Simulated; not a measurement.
Input for the program (plane-wave DFT, PAW):

```yaml
crystal:
  lattice:
    - [1.9094789942, 1.1355737614, 3.4999416598]
    - [-1.9196952029, 1.1214845194, 3.510166424]
    - [-0.0173097459, -2.2286653672, 3.4959202417]
  atoms:
    - { symbol: Sb, position: [0.5, 0.5, 0.5] }
    - { symbol: As, position: [0.0, 0.0, 0.0] }
basis:
  ecutwfc: 420
kpoints:
  mp_grid: { grid: [12, 12, 12] }
hamiltonian:
  xc: pbe
scf:
  occupations: { method: gaussian, width: 0.1 }
output:
  forces: true
  stress: true
  eigenvalues: true
```

Launched with
```bash
dft run input.yaml --threads 1 --pin off --max-ram 1331MiB --backend cpu --events-out ev --progress --plain --runs-dir out
```

All numbers below come from DFT PBE, scalar-relativistic, plane waves, PAW.

Part of what the program printed, abridged:

```
Pseudopotentials: kind: paw
Pseudopotential: Sb, paw, valence charge 15, recommended cutoff 420 eV (normal)
Pseudopotential: As, paw, valence charge 15, recommended cutoff 420 eV (normal)
Functional definition: PBE
Crystal: 2 atoms, lattice volume = 45.018 Å³
Basis set: ecut = 420 eV, 891 PW (Γ), exchange–correlation on 60×60×60 points (8 copies of the dense FFT grid, shifted against one another)
Bands: 19, of which v1, the nominal top of the filled ones, is band 15 counted from 1 (14 counted from 0)
Symmetry: 2 space group operations
Space group: P-1 (ITA 2), of the structure as read, at distance tolerance 3.6e-5 Å
k-points: 868 of 1728
Initial density: superposition of atomic densities (neutral atoms: chi_scale 0, normalization atom), corrected by the library's trained network
Initial wavefunctions: pseudopotential atomic-orbital guess
Functional: x = pbe(κ = 0.804, μ = 0.21951497), c = pbe(β = 0.06672455)
SCF iter   1: F=—  HF=-11340.356568 eV  |F-HF|=—  |Δ(HF+E_count)|=         —  Δρ=1.45e-3  dr2=1.69e-3  ethr=1.77e-3  ⟨swp⟩=5.4  Hψ=78990  notcnv=0
SCF iter   2: F=—  HF=-11340.355579 eV  |F-HF|=—  |Δ(HF+E_count)|=   9.90e-4  Δρ=6.81e-4  dr2=3.44e-4  ethr=5.64e-6  ⟨swp⟩=2.0  Hψ=28434  notcnv=0
SCF iter   3: F=—  HF=-11340.355567 eV  |F-HF|=—  |Δ(HF+E_count)|=   1.16e-5  Δρ=2.22e-4  dr2=3.31e-5  ethr=1.15e-6  ⟨swp⟩=2.0  Hψ=19157  notcnv=0
SCF iter   4: F=—  HF=-11340.355570 eV  |F-HF|=—  |Δ(HF+E_count)|=   2.54e-6  Δρ=8.71e-5  dr2=2.21e-6  ethr=1.10e-7  ⟨swp⟩=2.0  Hψ=19895  notcnv=0
SCF iter   5: F=-11340.355570 eV  HF=-11340.355570 eV  |F-HF|=5.75e-8  |Δ(HF+E_count)|=   2.05e-7  Δρ=1.66e-5  dr2=6.99e-8  ethr=7.38e-9  ⟨swp⟩=2.0  Hψ=25210  notcnv=0
SCF iter   6: F=-11340.355570 eV  HF=-11340.355570 eV  |F-HF|=5.76e-9  |Δ(HF+E_count)|=   1.61e-8  Δρ=6.00e-6  dr2=8.77e-9  ethr=2.33e-10  ⟨swp⟩=2.4  Hψ=57899  notcnv=0
SCF 1 converged in 6 iterations: F = -11340.355570 eV  dr2 = 8.77e-9
SCF converged after 6 iterations
Free energy (F): -11340.355570 eV
Harris-Foulkes:  -11340.355570 eV  (|F-HF|=5.76e-9)
Internal energy: -11340.351723 eV  (E = F + TS)
E sigma→0 (E₀):  -11340.353647 eV
Entropy (-TS):   -0.003847 eV (-1.923 meV/atom)
Fermi energy:    12.301907 eV
--- Per-component energies (eV) ---
  E_band       = -342.562098
  E_kinetic    = 312.239564
  E_local      = -3005.688450  (includes V_loc(G=0)·N_el)
  E_nonlocal   = -308.299545
  E_hartree    = 1549.028772
  E_xc         = -219.171160
  E_vxc        = -177.520486  (∫ρ·V_xc dr)
  E_paw        = -6409.988672  (= ΣΔE_a)
  E_vpaw       = -261.352167  (= ΣTr[D̂ρ^β])
  E_aug_tail   = 0.000006  (compensation charges beyond the density's cutoff)
  E_ewald      = -3258.472237
  E_smearing   = -0.003847  (= −TS)
--- Forces (eV/Å), atoms counted from 1 ---
  atom   1  Sb     0.00000000     0.00000000     0.00000000
  atom   2  As     0.00000000     0.00000000     0.00000000
--- Stress (GPa, compression-positive) ---
       10.324459      -0.509903       0.690032
       -0.509903       8.793396      -0.916160
        0.690032      -0.916160       6.130690
  P = ⅓ Tr σ = 8.4162 GPa (84.162 kbar)
--- Band table (eV; the first three rows and the last of 868) ---
  k-point 0: bands = ["-23.5385", "-23.5361", "-23.5342", "-23.5117", "-23.5106", "-17.0663", "-17.0622", "-17.0604", "-17.0581", "-17.0560", "-2.0885", "7.7871", "9.3397", "10.8687", "10.9053", "16.1008", "16.3216", "16.8079", "16.8344"]
  k-point 1: bands = ["-23.5384", "-23.5361", "-23.5342", "-23.5117", "-23.5105", "-17.0657", "-17.0624", "-17.0605", "-17.0582", "-17.0555", "-1.9942", "7.2989", "9.5085", "10.8665", "10.9895", "15.6085", "15.8560", "16.3789", "17.0986"]
  k-point 2: bands = ["-23.5381", "-23.5359", "-23.5341", "-23.5115", "-23.5101", "-17.0651", "-17.0630", "-17.0606", "-17.0583", "-17.0536", "-1.7129", "6.2562", "9.6985", "10.8626", "11.2366", "14.5926", "14.9380", "15.5244", "17.5048"]
  k-point 867: bands = ["-23.5376", "-23.5346", "-23.5327", "-23.5113", "-23.5102", "-17.0680", "-17.0657", "-17.0629", "-17.0530", "-17.0514", "0.3232", "1.3393", "11.6473", "11.7310", "12.6007", "12.7107", "13.0945", "14.1191", "21.2528"]
```

The run converged.

Cost: the PBE single point behind this (2 atoms in its input) took 18 s (wall time) on one thread (processor not recorded). The program was a development build.
